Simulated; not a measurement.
**BaCuTeF: the band gap up the ladder of functionals**

One table from this session's results is given with a row withheld; the runs are named, their logs left out.

Program: an electronic-structure code. PAW datasets, plane waves. No spin polarisation and no zero-point or thermal motion.

## The structure to begin with

The cell was relaxed beforehand with r2SCAN.

The symmetry is P4/nmm (No. 129, tetragonal); a = 4.419 Å, c = 9.429 Å in the conventional setting, 23.01 Å³ an atom. Near Ba stand 4 F at 2.66 Å; near Cu stand 4 Te at 2.67 Å; near Te stand 4 Cu at 2.67 Å; near F stand 4 Ba at 2.66 Å.

As a file:

```cif
data_structure
_symmetry_space_group_name_H-M 'P4/nmm:1'
_symmetry_Int_Tables_number 129
_cell_length_a 4.4189
_cell_length_b 4.4189
_cell_length_c 9.4288
_cell_angle_alpha 90.000
_cell_angle_beta 90.000
_cell_angle_gamma 90.000
_cell_volume 184.11
loop_
_atom_site_label
_atom_site_type_symbol
_atom_site_symmetry_multiplicity
_atom_site_Wyckoff_symbol
_atom_site_fract_x
_atom_site_fract_y
_atom_site_fract_z
_atom_site_occupancy
Ba1 Ba 2 c 0.00000 0.50000 0.65671 1
Cu1 Cu 2 a 0.00000 0.00000 0.00000 1
Te1 Te 2 c 0.50000 0.00000 0.84024 1
F1 F 2 b 0.50000 0.50000 0.50000 1
```

The first run:

input.yaml reads:

```yaml
crystal:
  lattice:
    - [4.4188832266, 0.0, 0.0]
    - [0.0, 4.4188832266, 0.0]
    - [0.0, 0.0, 9.4287636455]
  atoms:
    - { symbol: Ba, position: [0.0, 0.5, 0.6567110076] }
    - { symbol: Ba, position: [0.5, 0.0, 0.3432889924] }
    - { symbol: Cu, position: [0.0, 0.0, 0.0] }
    - { symbol: Cu, position: [0.5, 0.5, 0.0] }
    - { symbol: Te, position: [0.5, 0.0, 0.8402409044] }
    - { symbol: Te, position: [0.0, 0.5, 0.1597590956] }
    - { symbol: F, position: [0.5, 0.5, 0.5] }
    - { symbol: F, position: [0.0, 0.0, 0.5] }
kpoints:
  mp_grid: { grid: [6, 6, 4] }
  band_path:
    path:
      - [[0.0, 0.0, 0.0], [-1.489826428525e-51, 0.5, 0.0], [0.5, 0.5, 0.0], [0.0, 0.0, 0.0], [0.0, 0.0, 0.5], [-1.489826428525e-51, 0.5, 0.5], [0.5, 0.5, 0.5], [0.0, 0.0, 0.5]]
      - [[-1.489826428525e-51, 0.5, 0.0], [-1.489826428525e-51, 0.5, 0.5]]
      - [[0.5, 0.5, 0.0], [0.5, 0.5, 0.5]]
    npoints: 10
hamiltonian:
  xc: pbe
scf:
  occupations: { method: fermi_dirac, width: 0.02 }
  n_extra_bands: 6
output:
  forces: true
  stress: true
  eigenvalues: true
  write_density: true
  write_potential: true
  elf: true
  volumetric_format: npy
```

Started as:

```bash
> dft run input.yaml --threads 4 --pin off --max-ram 5529MiB --backend cpu --events-out ev --progress --plain --runs-dir out
```

Among the steps run: PBE bands along the symmetry lines; r2SCAN at the same geometry; Single point with HSE06; PBE+SOC; PBE0 at the same geometry.

One of the session's tables, all rows but one given; the rest of the session is left out.

| level | gap (eV) |
| --- | --- |
| PBE | ? |
| r2SCAN | 1.23 |
| HSE06 | 1.95 |
| PBE+SOC | 0.79 |
| PBE0 | 2.63 |

**Question.** Estimate the row for PBE.

**Answer.** gap (eV): 0.95. In the column «gap (eV)» it lies between PBE+SOC (0.79) and r2SCAN (1.23).

Meshes: PBE 6×6×4, r2SCAN 6×6×4, HSE06 4×4×2, PBE+SOC 6×6×4, PBE0 4×4×2

In words: PBE+SOC gives the least gap, 0.79 eV, and PBE0 the largest, 2.63 eV. PBE reaches 49 % of the HSE06 value, and r2SCAN 63 %. PBE0 lies 0.68 eV above HSE06, which differs from it by screening the long-range exchange.

To keep in mind: Warnings in the runs' records: stress exchange threshold loose, stress scf threshold loose.

Timing: 5 timed runs behind this (inputs of 8 atoms) took 18 s to 2.6 min of wall time each (median 2 min), on 4 threads of Arm Neoverse V1. Of these: PBE band structure, 18 s; r2SCAN single point, 21 s; HSE06 single point, 2.5 min; PBE0 single point, 2.6 min. The times give a sense of scale, and aren't a controlled comparison. The hosts were shared, and the program was a development build.
